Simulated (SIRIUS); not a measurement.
CdS (Hawleyite) in SIRIUS: convergence with smearing width

Crystal: CdS (Hawleyite).

```
Cd S
1.0
     0.00000    2.91650    2.91650
     2.91650    0.00000    2.91650
     2.91650    2.91650    0.00000
Cd S
1 1
Direct
  0.00000 0.00000 0.00000
  0.75000 0.75000 0.75000
```

| Item | Value |
| --- | --- |
| Program | SIRIUS 7.12.0 |
| Task | single point |
| Functional | PBE |
| Potentials or basis | PseudoDojo 0.5 PBE stringent (scalar relativistic) |
| Cutoff | 1646 eV |
| Density cutoff | 6585 eV |
| k mesh | 7 × 7 × 7 |
| Occupations | fermi-dirac, width 0.4 eV |
| Spin | no spin polarisation |

These are the settings of the first run; the series varies smearing width, with any setting tied to it.

Hardware: 1 thread of Intel(R) Xeon(R) Platinum 8488C (Sapphire Rapids) (shared host).

```
smearing width  energy less the tightest run, at zero smearing (meV/atom)  SCF cycles  CPU time (s)  peak memory (GiB)
        0.4 eV                                                       7.94          14            68               0.47
        0.3 eV                                                       2.12          14            64               0.47
        0.2 eV                                                       0.39          14            64               0.47
      0.136 eV                                                       0.08          14            54               0.47
        0.1 eV                                                       0.01          14            53               0.47
       0.05 eV                                                       0.00          14            52               0.47
      0.025 eV                                                       0.00          14            53               0.47
       0.01 eV                                                       0.00          14            51               0.47
```

Against the tightest run, the energy stays within 1 meV/atom from 0.2 eV on. The tightest run that finished is the yardstick and may itself not be fully converged.
